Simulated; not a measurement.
What does the program print for the nuclei with this input?

The cell is a computed structure from the Materials Project (it need not be an observed phase), taken as it stands.

```yaml
crystal:
  lattice:
    - [5.3058395691, 0.0, 0.0]
    - [0.0, 5.20732218, 0.0]
    - [-0.2016576337, 0.0, 7.6905453928]
  atoms:
    - { symbol: W, position: [0.74583531, 0.2683287, 0.71675893] }
    - { symbol: W, position: [0.25416469, 0.7683287, 0.78324107] }
    - { symbol: W, position: [0.25416469, 0.7316713, 0.28324107] }
    - { symbol: W, position: [0.74583531, 0.2316713, 0.21675893] }
    - { symbol: O, position: [0.45928608, 0.0346377, 0.21601337] }
    - { symbol: O, position: [0.25168037, 0.68289846, 0.00606495] }
    - { symbol: O, position: [0.54071392, 0.9653623, 0.78398663] }
    - { symbol: O, position: [0.03324917, 0.03728333, 0.78377184] }
    - { symbol: O, position: [0.25168037, 0.81710154, 0.50606495] }
    - { symbol: O, position: [0.96675083, 0.96271667, 0.21622816] }
    - { symbol: O, position: [0.45928608, 0.4653623, 0.71601337] }
    - { symbol: O, position: [0.96675083, 0.53728333, 0.71622816] }
    - { symbol: O, position: [0.03324917, 0.46271667, 0.28377184] }
    - { symbol: O, position: [0.54071392, 0.5346377, 0.28398663] }
    - { symbol: O, position: [0.74831963, 0.31710154, 0.99393505] }
    - { symbol: O, position: [0.74831963, 0.18289846, 0.49393505] }
kpoints:
  mp_grid: { grid: [4, 5, 3] }
scf:
  occupations: { method: fermi_dirac, width: 0.02 }
hamiltonian:
  xc: pbe
  pseudopotentials: { kind: paw }
output:
  forces: true
  stress: true
  populations: true
  efg: { quadrupole_moments_barn: { O: -0.02558 }, contact_densities: true }
```

```sh
dft run input.yaml --threads 1 --pin off --max-ram 2560MiB --backend cpu --events-out ev --progress --plain --runs-dir out
```

Of the output, the block on the nuclei alone is shown; the set-up, the SCF iterations, energies, forces and stress are cut. One atom of each set with nearly equal values is shown.

```
--- PAW observables at the nuclei: V_zz in 10²¹ V/m², potentials from the cell's mean, atoms counted from 1 ---
  atom   1  W  V_zz =   +14.303525   η = 0.3535   by run symmetry: allowed
            electrostatic potential = -14800.405930 V   contact ρ = 8822142.072205 e/Å³
  atom   5  O  V_zz =    +4.303835   η = 0.0975   by run symmetry: allowed   C_q = -2.6620 MHz
            electrostatic potential = -623.811413 V   contact ρ = 2157.436656 e/Å³
  atom   6  O  V_zz =    +2.717698   η = 0.1342   by run symmetry: allowed   C_q = -1.6810 MHz
            electrostatic potential = -623.729423 V   contact ρ = 2158.266579 e/Å³
  atom   8  O  V_zz =    +3.876111   η = 0.3619   by run symmetry: allowed   C_q = -2.3975 MHz
            electrostatic potential = -623.787041 V   contact ρ = 2157.474256 e/Å³
```

Without spin–orbit coupling the gradients at and beside W can be off by some per cent, at some sites by more.

A run of the calculation behind this (16 atoms in its input) took 23 s of wall time on one thread of Intel Xeon Platinum 8488C (Sapphire Rapids). The host was shared, so the time is rough. The program was a development build.
